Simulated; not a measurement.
A crystal relaxed with r2SCAN in a PAW code has space group Fd-3m:1 (No. 227) and a = 10.802 Å.

| atom | site | x | y | z |
| --- | --- | --- | --- | --- |
| Mg | 8b | 0.0000 | 0.0000 | 0.5000 |
| Xx | 16c | 0.1250 | 0.1250 | 0.1250 |
| S | 32e | 0.8821 | 0.1179 | 0.1179 |

r2SCAN gives a direct gap of 2.21 eV at Γ. The HSE06 gap is direct at Γ: 2.75 eV. The PBE gap is direct at Γ: 1.83 eV. Meshes: r2SCAN 4×4×4, HSE06 2×2×2, PBE 4×4×4. r2SCAN's ε∞ is 5.6 in all directions.

Q: Which element is Xx?
A. In
B. Tl
C. Ga
D. Al

A: A. Xx is In: MgIn2S4 (Fd-3m) from a database structure. Around Mg lie 4 S at 2.47 Å; around In lie 6 S at 2.63 Å; around S lie 1 Mg at 2.47 Å and 3 In at 2.63 Å.

(Simulation; spin polarisation is off.)

No spin-orbit coupling is included; it can move band edges with weight on the heavy atoms by tenths of an eV.

The meshes of the hybrids are coarse, so their gaps aren't converged to the digits shown.

For a response run the program warns that the ground state's bands aren't all converged, so ε∞ carries an extra error.

Timing: 7 timed runs behind this (inputs of 14 atoms) took 15 s to 2.4 min of wall time each (median 42 s), on one NVIDIA H100 GPU, with 2 threads of AMD EPYC 7R13 (Zen 3). Of these: r2SCAN single point, 15 s; HSE06 single point, 45 s. This isn't a like-for-like benchmark. The hosts were shared, and the program was a development build.
